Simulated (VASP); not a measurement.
# SbI3 (R-3) in VASP: further runs

Aim: see how the results for SbI3 move with the level of theory and the settings. Levels: LDA, PBEsol, HSE06. Tasks: electric field gradients.

Everything below comes from runs of VASP 6.6.1. Logs are shortened: lines on timing, memory, paths and dates and some standing lists are left out, and cuts for length are marked.

**1. Starting point**

It takes space group R-3 (No. 148, trigonal). Conventional cell: a = 7.480 Å, b = 7.480 Å, c = 20.900 Å, α = 90.00°, β = 90.00°, γ = 120.00°. Sb (site symmetry 3) is surrounded by 6 I at 3.01 to 3.03 Å. Around I (site symmetry 1) lie 2 Sb at 3.01 to 3.03 Å.

**2. Electric field gradients, LDA**

Input file INCAR:

```
SYSTEM = SbI3
  PREC = Accurate
  ENCUT = 520
  EDIFF = 1E-7
  ISMEAR = -1
  SIGMA = 0.02
  LREAL = .FALSE.
  LASPH = .TRUE.
  NELM = 80
  ALGO = Normal
  ISIF = 2
  LWAVE = .FALSE.
  LCHARG = .FALSE.
  GGA = CA
  LEFG = .TRUE.
```

Input file KPOINTS:

```
regular mesh
0
G
  4 4 4
  0 0 0
```

Input file POSCAR:

```
SbI3                                    
1.0
    3.7400000000      2.1592900068      6.9666666667
   -3.7400000000      2.1592900068      6.9666666667
    0.0000000000     -4.3185800135      6.9666666667
  Sb              I             
     2     6
Direct
     0.1669976924138434    0.1669976924138434    0.1669976924138434
     0.8330023075861566    0.8330023075861566    0.8330023075861566
     0.4170488598955523    0.0695840355029903    0.7599806035721786
     0.7599806035721786    0.4170488598955523    0.0695840355029903
     0.0695840355029903    0.7599806035721786    0.4170488598955523
     0.5829511401044477    0.9304159644970098    0.2400193964278215
     0.2400193964278215    0.5829511401044477    0.9304159644970098
     0.9304159644970098    0.2400193964278215    0.5829511401044477
```

Potentials or basis: VASP PAW LDA potentials, release 64 (Sb, I).

Command:

```
cat potpaw_LDA.64/Sb/POTCAR potpaw_LDA.64/I/POTCAR > POTCAR
mpirun -np 1 vasp_std > vasp.out
```

OUTCAR:

```text
SYSTEM = SbI3
   PREC = Accurate
   ENCUT = 520
   EDIFF = 1E-7
   ISMEAR = -1
   LREAL = .FALSE.
   LASPH = .TRUE.
   NELM = 80
   ISIF = 2
   GGA = CA

 ion  position               nearest neighbor table
   1  0.167  0.167  0.167-   8 3.01   6 3.01   7 3.01   3 3.03   4 3.03   5 3.03
   2  0.833  0.833  0.833-   5 3.01   3 3.01   4 3.01   6 3.03   7 3.03   8 3.03
   3  0.417  0.070  0.760-   2 3.01   1 3.03
   4  0.760  0.417  0.070-   2 3.01   1 3.03
   5  0.070  0.760  0.417-   2 3.01   1 3.03
   6  0.583  0.930  0.240-   1 3.01   2 3.03
   7  0.240  0.583  0.930-   1 3.01   2 3.03
   8  0.930  0.240  0.583-   1 3.01   2 3.03

  LATTYP: Found a trigonal (rhomboedric) cell.
 ALAT       =     8.1966198996
 COS(alpha) =     0.5836068198

  Lattice vectors:

 A1 = (   3.7400000000,   2.1592900068,   6.9666666667)
 A2 = (  -3.7400000000,   2.1592900068,   6.9666666667)
 A3 = (   0.0000000000,  -4.3185800135,   6.9666666667)

Analysis of symmetry for initial positions (statically):
=====================================================================
 Subroutine PRICEL returns:
 Original cell was already a primitive cell.

 Routine SETGRP: Setting up the symmetry group for a
 trigonal (rhombohedral) supercell.

 Subroutine GETGRP returns: Found  6 space group operations
 (whereof  6 operations were pure point group operations)
 out of a pool of 12 trial point group operations.

The static configuration has the point symmetry S_6 .

Analysis of symmetry for dynamics (positions and initial velocities):
=====================================================================
 Subroutine PRICEL returns:
 Original cell was already a primitive cell.

 Routine SETGRP: Setting up the symmetry group for a
 trigonal (rhombohedral) supercell.

 Subroutine GETGRP returns: Found  6 space group operations
 (whereof  6 operations were pure point group operations)
 out of a pool of 12 trial point group operations.

The dynamic configuration has the point symmetry S_6 .
[... 162 lines left out ...]
      5      -9.1949      2.00000
      6      -9.1949      2.00000
[... 465 lines left out ...]
     30       5.6820      0.00000
     31       5.6821      0.00000

------------------------ aborting loop because EDIFF is reached ----------------------------------------

  FORCE on cell =-STRESS in cart. coord.  units (eV):
  Direction    XX          YY          ZZ          XY          YZ          ZX
  --------------------------------------------------------------------------------------
  -------------------------------------------------------------------------------------
  Total       -2.3996699     -2.3996699     -2.3606536     -0.0000000     -0.0000000     -0.0000000
  in kB      -11.3894626    -11.3894626    -11.2042811     -0.0000000     -0.0000000     -0.0000000
  external PRESSURE =     -11.3277354 kB  Pullay stress =       0.0000000 kB

 VOLUME and BASIS-vectors are now :
 -----------------------------------------------------------------------------
  energy-cutoff  :      520.00
  volume of cell :      337.57
      direct lattice vectors                 reciprocal lattice vectors
     3.740000000  2.159290007  6.966666667     0.133689840  0.077185865  0.047846890
    -3.740000000  2.159290007  6.966666667    -0.133689840  0.077185865  0.047846890
     0.000000000 -4.318580014  6.966666667     0.000000000 -0.154371730  0.047846890

 POSITION                                       TOTAL-FORCE (eV/Angst)
 -----------------------------------------------------------------------------------
      0.00000      0.00000      3.49025        -0.000000      0.000000      0.005562
      0.00000      0.00000     17.40975        -0.000000     -0.000000     -0.005562
      1.29952     -2.23126      8.68474         0.025636     -0.031546      0.036599
      1.28256      2.24104      8.68474         0.014501      0.037975      0.036599
     -2.58208     -0.00979      8.68474        -0.040138     -0.006429      0.036599
     -1.29952      2.23126     12.21526        -0.025636      0.031546     -0.036599
     -1.28256     -2.24104     12.21526        -0.014501     -0.037975     -0.036599
      2.58208      0.00979     12.21526         0.040138      0.006429     -0.036599
 -----------------------------------------------------------------------------------
    total drift:                               -0.000000     -0.000000      0.000000

  FREE ENERGIE OF THE ION-ELECTRON SYSTEM (eV)
  ---------------------------------------------------
  free  energy   TOTEN  =       -24.1664626152 eV

  energy  without entropy=      -24.1664626152  energy(sigma->0) =      -24.16646262

 Electric field gradients (V/A^2)
---------------------------------------------------------------------
 ion       V_xx      V_yy      V_zz      V_xy      V_xz      V_yz
---------------------------------------------------------------------
   1       0.098     0.098    -0.196     0.000    -0.000    -0.000
   2       0.098     0.098    -0.196     0.000    -0.000    -0.000
   3     112.861  -125.222    12.361   186.331   156.687  -250.391
   4      95.666  -108.028    12.361  -196.259   138.501   260.890
   5    -227.069   214.708    12.361     9.927  -295.188   -10.499
   6     112.861  -125.222    12.361   186.331   156.687  -250.391
   7      95.666  -108.028    12.361  -196.259   138.501   260.890
   8    -227.069   214.708    12.361     9.927  -295.188   -10.499
---------------------------------------------------------------------

 Electric field gradients after diagonalization (V/A^2)
 (convention: |V_zz| > |V_xx| > |V_yy|)
----------------------------------------------------------------------
 ion       V_xx      V_yy      V_zz     asymmetry (V_yy - V_xx)/ V_zz
----------------------------------------------------------------------
   1       0.098     0.098    -0.196       0.000
   2       0.098     0.098    -0.196       0.000
   3     227.314   198.588  -425.903       0.067
   4     227.314   198.588  -425.903       0.067
   5     227.314   198.588  -425.903       0.067
   6     227.314   198.588  -425.903       0.067
   7     227.314   198.588  -425.903       0.067
   8     227.314   198.588  -425.903       0.067
----------------------------------------------------------------------

           NMR quadrupolar parameters

 Cq : quadrupolar parameter    Cq=e*Q*V_zz/h
 eta: asymmetry parameters     (V_yy - V_xx)/ V_zz
 Q  : nuclear electric quadrupole moment in mb (millibarn)
----------------------------------------------------------------------
 ion       Cq(MHz)       eta       Q (mb)
----------------------------------------------------------------------
   1      -0.000       0.000       1.000
   2      -0.000       0.000       1.000
   3      -1.030       0.067       1.000
   4      -1.030       0.067       1.000
   5      -1.030       0.067       1.000
   6      -1.030       0.067       1.000
   7      -1.030       0.067       1.000
   8      -1.030       0.067       1.000
----------------------------------------------------------------------
```

Wall time 4 min (1 thread of Intel Xeon Platinum 8488C (Sapphire Rapids), shared host); peak memory 0.45 GiB.

Results:

```yaml
Free_energy: -24.1665 eV
Pressure: -1.1 GPa
Largest_force: 0.055 eV/Å
Band_gap_on_the_k_mesh: 2.00 eV, direct
```

Forces in eV/Å, atoms in the order of the input:
```
Sb   0.000  0.000  0.006
Sb   0.000  0.000 -0.006
I    0.026 -0.032  0.037
I    0.015  0.038  0.037
I   -0.040 -0.006  0.037
I   -0.026  0.032 -0.037
I   -0.015 -0.038 -0.037
I    0.040  0.006 -0.037
```

Electric field gradients, principal values (V/Å²):
| atom | Vxx | Vyy | Vzz |
| --- | --- | --- | --- |
| 1 Sb | 0.098 | 0.098 | -0.196 |
| 2 Sb | 0.098 | 0.098 | -0.196 |
| 3 I | 198.588 | 227.314 | -425.903 |
| 4 I | 198.588 | 227.314 | -425.903 |
| 5 I | 198.588 | 227.314 | -425.903 |
| 6 I | 198.588 | 227.314 | -425.903 |
| 7 I | 198.588 | 227.314 | -425.903 |
| 8 I | 198.588 | 227.314 | -425.903 |

Caveat: spin-orbit coupling is left out, which moves the levels of the heavy elements.

**3. Electric field gradients, PBEsol**

INCAR, as its differences from that of step 2:

```diff
@@ -2,3 +2,3 @@
   PREC = Accurate
-  ENCUT = 520
+  ENCUT = 600
   EDIFF = 1E-7
@@ -13,3 +13,3 @@
   LCHARG = .FALSE.
-  GGA = CA
+  GGA = PS
   LEFG = .TRUE.
```

KPOINTS is that of step 2.

POSCAR is that of step 2.

Potentials or basis: VASP PAW PBE potentials, release 64 (Sb, I).

Command:

```
cat potpaw_PBE.64/Sb/POTCAR potpaw_PBE.64/I/POTCAR > POTCAR
mpirun -np 1 vasp_std > vasp.out
```

OUTCAR:

```text
SYSTEM = SbI3
   PREC = Accurate
   ENCUT = 600
   EDIFF = 1E-7
   ISMEAR = -1
   LREAL = .FALSE.
   LASPH = .TRUE.
   NELM = 80
   ISIF = 2
   GGA = PS

 ion  position               nearest neighbor table
   1  0.167  0.167  0.167-   8 3.01   6 3.01   7 3.01   3 3.03   4 3.03   5 3.03
   2  0.833  0.833  0.833-   5 3.01   3 3.01   4 3.01   6 3.03   7 3.03   8 3.03
   3  0.417  0.070  0.760-   2 3.01   1 3.03
   4  0.760  0.417  0.070-   2 3.01   1 3.03
   5  0.070  0.760  0.417-   2 3.01   1 3.03
   6  0.583  0.930  0.240-   1 3.01   2 3.03
   7  0.240  0.583  0.930-   1 3.01   2 3.03
   8  0.930  0.240  0.583-   1 3.01   2 3.03

  LATTYP: Found a trigonal (rhomboedric) cell.
[... 717 lines left out ...]
   8    -224.932   212.122    12.810     9.816  -291.956   -10.564
---------------------------------------------------------------------

 Electric field gradients after diagonalization (V/A^2)
 (convention: |V_zz| > |V_xx| > |V_yy|)
----------------------------------------------------------------------
 ion       V_xx      V_yy      V_zz     asymmetry (V_yy - V_xx)/ V_zz
----------------------------------------------------------------------
   1       0.394     0.394    -0.787       0.000
   2       0.394     0.394    -0.787       0.000
   3     224.969   196.327  -421.296       0.068
   4     224.969   196.327  -421.296       0.068
   5     224.969   196.327  -421.296       0.068
   6     224.969   196.327  -421.296       0.068
   7     224.969   196.327  -421.296       0.068
   8     224.969   196.327  -421.296       0.068
----------------------------------------------------------------------

           NMR quadrupolar parameters

 Cq : quadrupolar parameter    Cq=e*Q*V_zz/h
 eta: asymmetry parameters     (V_yy - V_xx)/ V_zz
 Q  : nuclear electric quadrupole moment in mb (millibarn)
----------------------------------------------------------------------
 ion       Cq(MHz)       eta       Q (mb)
----------------------------------------------------------------------
   1      -0.002       0.000       1.000
   2      -0.002       0.000       1.000
   3      -1.019       0.068       1.000
   4      -1.019       0.068       1.000
   5      -1.019       0.068       1.000
   6      -1.019       0.068       1.000
   7      -1.019       0.068       1.000
   8      -1.019       0.068       1.000
----------------------------------------------------------------------
```

OSZICAR:

```text
N       E                     dE             d eps       ncg     rms          rms(c)
DAV:   1     0.354168624103E+03    0.35417E+03   -0.20243E+04   868   0.149E+03
DAV:   2     0.161572002029E+02   -0.33801E+03   -0.33182E+03  1131   0.213E+02
DAV:   3    -0.217354416816E+02   -0.37893E+02   -0.37679E+02  1036   0.793E+01
DAV:   4    -0.228618098907E+02   -0.11264E+01   -0.11238E+01  1036   0.157E+01
DAV:   5    -0.228982201163E+02   -0.36410E-01   -0.36378E-01  1187   0.301E+00    0.825E+00
DAV:   6    -0.223350862744E+02    0.56313E+00   -0.92554E-01   959   0.411E+00    0.622E+00
DAV:   7    -0.223157658986E+02    0.19320E-01   -0.42519E-01  1024   0.230E+00    0.183E+00
DAV:   8    -0.223114236000E+02    0.43423E-02   -0.34700E-02  1029   0.880E-01    0.724E-01
DAV:   9    -0.223117378782E+02   -0.31428E-03   -0.60146E-03  1022   0.372E-01    0.109E-01
DAV:  10    -0.223117577879E+02   -0.19910E-04   -0.37730E-04  1029   0.103E-01    0.647E-02
DAV:  11    -0.223118326668E+02   -0.74879E-04   -0.17654E-04  1008   0.600E-02    0.314E-02
DAV:  12    -0.223118303114E+02    0.23554E-05   -0.15648E-05  1085   0.197E-02    0.175E-02
DAV:  13    -0.223118349942E+02   -0.46828E-05   -0.10654E-05  1043   0.125E-02    0.975E-03
DAV:  14    -0.223118351652E+02   -0.17099E-06   -0.79821E-07  1029   0.385E-03    0.568E-03
DAV:  15    -0.223118352344E+02   -0.69209E-07   -0.19989E-07   859   0.176E-03
   1 F= -.22311835E+02 E0= -.22311835E+02  d E =-.459805E-11
```

Wall time 5.8 min (1 thread of Intel Xeon Platinum 8488C (Sapphire Rapids), shared host); peak memory 0.7 GiB.

Results:

| Quantity | Value |
| --- | --- |
| Free energy | -22.3118 eV |
| Pressure | -0.2 GPa |
| Largest force | 0.007 eV/Å |
| Band gap on the k mesh | 2.04 eV, direct |

Forces on the atoms (eV/Å):
```
Sb   0.000  0.000  0.003
Sb   0.000  0.000 -0.003
I    0.007  0.001 -0.002
I   -0.004  0.005 -0.002
I   -0.003 -0.006 -0.002
I   -0.007 -0.001  0.002
I    0.004 -0.005  0.002
I    0.003  0.006  0.002
```

Levels at points of the mesh, in eV from the valence-band top:
```tsv
k point	band 22	band 23	band 24	band 25	band 26	band 27	band 28	band 29	band 30	band 31
(0.00, 0.00, 0.00)	-0.64	-0.64	-0.61	-0.56	-0.21	2.14	2.28	2.28	2.92	2.92
(0.50, 0.00, 0.00)	-0.89	-0.74	-0.54	-0.47	-0.14	2.30	2.69	2.72	2.86	2.98
(0.50, 0.50, 0.00)	-0.92	-0.82	-0.56	-0.15	-0.14	2.16	2.39	2.83	2.86	3.27
(0.50, 0.50, 0.50)	-0.68	-0.61	-0.61	-0.58	0.00	2.04	2.41	2.41	3.39	3.39
```

Electric field gradients, principal values (V/Å²):
| atom | Vxx | Vyy | Vzz |
| --- | --- | --- | --- |
| 1 Sb | 0.394 | 0.394 | -0.787 |
| 2 Sb | 0.394 | 0.394 | -0.787 |
| 3 I | 196.327 | 224.969 | -421.296 |
| 4 I | 196.327 | 224.969 | -421.296 |
| 5 I | 196.327 | 224.969 | -421.296 |
| 6 I | 196.327 | 224.969 | -421.296 |
| 7 I | 196.327 | 224.969 | -421.296 |
| 8 I | 196.327 | 224.969 | -421.296 |

Caveat: the PAW data sets were made with another functional, which shifts forces and pressure a little; spin-orbit coupling is left out, which moves the levels of the heavy elements.

**4. Electric field gradients, HSE06**

POSCAR is that of step 3.

Input file INCAR.step1:

```
SYSTEM = SbI3
  PREC = Accurate
  ENCUT = 520
  ISMEAR = -1
  SIGMA = 0.02
  LREAL = .FALSE.
  LASPH = .TRUE.
  NELM = 80
  ALGO = Normal
  ISIF = 2
  LWAVE = .TRUE.
  LCHARG = .FALSE.
  GGA = PE
  EDIFF = 1E-5
```

Input file INCAR.step2:

```
SYSTEM = SbI3
  PREC = Accurate
  ENCUT = 520
  EDIFF = 1E-7
  ISMEAR = -1
  SIGMA = 0.02
  LREAL = .FALSE.
  LASPH = .TRUE.
  NELM = 80
  ALGO = Normal
  ISIF = 2
  LWAVE = .FALSE.
  LCHARG = .FALSE.
  GGA = PE
  LHFCALC = .TRUE.
  HFSCREEN = 0.2
  PRECFOCK = Fast
  LEFG = .TRUE.
  ISTART = 1
```

Input file KPOINTS:

```
regular mesh
0
G
  3 3 3
  0 0 0
```

Potentials or basis: VASP PAW PBE potentials, release 64 (Sb, I).

Command:

```
cat potpaw_PBE.64/Sb/POTCAR potpaw_PBE.64/I/POTCAR > POTCAR
cp INCAR.step1 INCAR
mpirun -np 1 vasp_std > vasp.out
cp INCAR.step2 INCAR
mpirun -np 1 vasp_std > vasp.out
```

OUTCAR:

```text
SYSTEM = SbI3
   PREC = Accurate
   ENCUT = 520
   EDIFF = 1E-7
   ISMEAR = -1
   LREAL = .FALSE.
   LASPH = .TRUE.
   NELM = 80
   ISIF = 2
   GGA = PE
   LHFCALC = .TRUE.
   HFSCREEN = 0.2
   PRECFOCK = Fast
   ISTART = 1

 ion  position               nearest neighbor table
   1  0.167  0.167  0.167-   8 3.01   6 3.01   7 3.01   3 3.03   4 3.03   5 3.03
   2  0.833  0.833  0.833-   5 3.01   3 3.01   4 3.01   6 3.03   7 3.03   8 3.03
   3  0.417  0.070  0.760-   2 3.01   1 3.03
   4  0.760  0.417  0.070-   2 3.01   1 3.03
   5  0.070  0.760  0.417-   2 3.01   1 3.03
   6  0.583  0.930  0.240-   1 3.01   2 3.03
   7  0.240  0.583  0.930-   1 3.01   2 3.03
[... 448 lines left out ...]
   8    -231.949   219.556    12.393    11.251  -295.998   -12.993
---------------------------------------------------------------------

 Electric field gradients after diagonalization (V/A^2)
 (convention: |V_zz| > |V_xx| > |V_yy|)
----------------------------------------------------------------------
 ion       V_xx      V_yy      V_zz     asymmetry (V_yy - V_xx)/ V_zz
----------------------------------------------------------------------
   1       0.049     0.049    -0.098       0.000
   2       0.049     0.049    -0.098       0.000
   3     232.656   197.347  -430.004       0.082
   4     232.656   197.347  -430.004       0.082
   5     232.656   197.347  -430.004       0.082
   6     232.656   197.347  -430.004       0.082
   7     232.656   197.347  -430.004       0.082
   8     232.656   197.347  -430.004       0.082
----------------------------------------------------------------------

           NMR quadrupolar parameters

 Cq : quadrupolar parameter    Cq=e*Q*V_zz/h
 eta: asymmetry parameters     (V_yy - V_xx)/ V_zz
 Q  : nuclear electric quadrupole moment in mb (millibarn)
----------------------------------------------------------------------
 ion       Cq(MHz)       eta       Q (mb)
----------------------------------------------------------------------
   1      -0.000       0.000       1.000
   2      -0.000       0.000       1.000
   3      -1.040       0.082       1.000
   4      -1.040       0.082       1.000
   5      -1.040       0.082       1.000
   6      -1.040       0.082       1.000
   7      -1.040       0.082       1.000
   8      -1.040       0.082       1.000
----------------------------------------------------------------------
```

Wall time 64 min (1 thread of Intel Xeon Platinum 8488C (Sapphire Rapids), shared host); peak memory 0.7 GiB.

What came out:

* Free energy: -25.3218 eV
* Pressure: 0.3 GPa
* Largest force: 0.097 eV/Å
* Band gap on the k mesh: 2.67 eV, direct

Forces on the atoms (eV/Å):
```
Sb   0.000  0.000  0.036
Sb   0.000  0.000 -0.036
I    0.037 -0.019  0.087
I   -0.002  0.041  0.087
I   -0.035 -0.023  0.087
I   -0.037  0.019 -0.087
I    0.002 -0.041 -0.087
I    0.035  0.023 -0.087
```

Electric field gradients, principal values (V/Å²):
```tsv
atom	Vxx	Vyy	Vzz
1 Sb	0.049	0.049	-0.098
2 Sb	0.049	0.049	-0.098
3 I	197.347	232.656	-430.004
4 I	197.347	232.656	-430.004
5 I	197.347	232.656	-430.004
6 I	197.347	232.656	-430.004
7 I	197.347	232.656	-430.004
8 I	197.347	232.656	-430.004
```

Caveat: the PAW data sets were made with another functional, which shifts forces and pressure a little; spin-orbit coupling is left out, which moves the levels of the heavy elements; an odd mesh through Γ misses points on the zone boundary, where band edges often lie.

**5. The runs side by side**

| level | potentials or basis | k mesh | cutoff (eV) | grid for exact exchange (PRECFOCK) | screening parameter | gap on the mesh (eV) | pressure (GPa) | largest force (eV/Å) |
| --- | --- | --- | --- | --- | --- | --- | --- | --- |
| LDA | VASP PAW LDA potentials, release 64 (Sb, I) | 4 × 4 × 4 | 520 | - | - | 2.00 | -1.1 | 0.05 |
| PBEsol | VASP PAW PBE potentials, release 64 (Sb, I) | 4 × 4 × 4 | 600 | - | - | 2.04 | -0.2 | 0.01 |
| HSE06 | VASP PAW PBE potentials, release 64 (Sb, I) | 3 × 3 × 3 | 520 | Fast | 0.2 1/A | 2.67 | 0.3 | 0.10 |

Alike in all rows: task electric field gradients; no spin polarisation; cell as given; smearing fermi-dirac 0.02 eV.

Caveats: spin-orbit coupling is left out, which moves the levels of the heavy elements; the PAW data sets were made with another functional, which shifts forces and pressure a little (some runs); an odd mesh through Γ misses points on the zone boundary, where band edges often lie (some runs).

Total energies depend on the potentials used, so only differences within one code and one set of settings carry meaning.
